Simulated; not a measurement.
# Lu on an Al site in AlN

Computed with a plane-wave PAW code (scalar-relativistic, PAW set soft_2): PBE, no spin polarisation, 420 eV cutoff, k-mesh 2×2×2 shifted by half a step.

The relaxed host crystal (Kohn–Sham gap 4.03 eV):

```xyz
4
Lattice="3.1302 0.0000 0.0000 -1.5651 2.7108 0.0000 0.0000 0.0000 5.0180" Properties=species:S:1:pos:R:3 pbc="T T T"
Al    1.5651    0.9036    2.5052
Al    0.0000    1.8072    5.0142
N     1.5651    0.9036    4.4197
N     0.0000    1.8072    1.9107
```

Supercell of 36 atoms, rows of the matrix [[-2,-1,1],[1,-1,1],[1,2,1]] times the cell vectors; Lu on an Al site at (0.667, 0.333, 0.499) in fractions of the cell above. Atoms are relaxed at the host's cell.

Question: How does the lattice relax around the defect, and where do the electrons go?

Answer: Distances from the Lu atom (Å), by shell of the perfect crystal:

```csv
shell,perfect crystal,"relaxed, charge 0"
4 N,1.91,2.12 (2.11 to 2.15)
6 Al,3.09,3.15 (3.12 to 3.18)
1 N,3.10,3.02
6 Al,3.13,3.16
```

| charge | gap of the cell on the mesh (eV) | carriers |
| --- | --- | --- |
| 0 | 4.85 | none in the bands |

On this mesh the host's own supercell has a gap of 5.22 eV.

Formation energy of the neutral defect: 0.99 eV, taking atoms from and to the elements' standard states (no corrections for gases), so it belongs to those chemical potentials alone.

Caveats: semilocal functionals make gaps too small, which shifts levels too; small supercell, so energies and levels can be off by tenths of an eV; the atoms kept the symmetry of the start, so a distorted state could lie lower.

Lu pushes its four nearest N neighbours outward, from 1.91 Å to about 2.12 Å, as expected for a much larger cation on the Al site. The Al shells move out far less, so most of the misfit is taken up close to the defect, probably by bending of the softer bond angles. The exception is the single N at 3.10 Å, which ends up closer, at 3.02 Å. This suggests a relative shift of Lu and this N towards each other, in line with the preference of large trivalent ions for more than four neighbours, but the contact remains far too long for a normal Lu–N bond.

The absence of carriers follows from valence: Lu, like Al, gives up three electrons, and its filled 4f shell needs no compensation. The gap nevertheless narrows from 5.22 to 4.85 eV, which may reflect Lu 5d character mixed into the conduction edge or the local strain. Without projected states, the gap alone can't show which band edge moves.

Cost: 4 of the runs behind this (inputs of 4 to 36 atoms) took 0.87 to 17 s of wall time each, on 8 threads of Arm Neoverse V1. For example: PBE single point (36 atoms), 1.3 s; PBE cell relaxation (4 atoms), 1.6 s; PBE relaxation (36 atoms), 17 s. Launch command: `dft run input.yaml --threads 8 --pin off --max-ram 16384MiB --backend cpu --events-out ev --progress --plain --runs-dir out`. This isn't a like-for-like benchmark. The machines were shared, and the program was a development build.
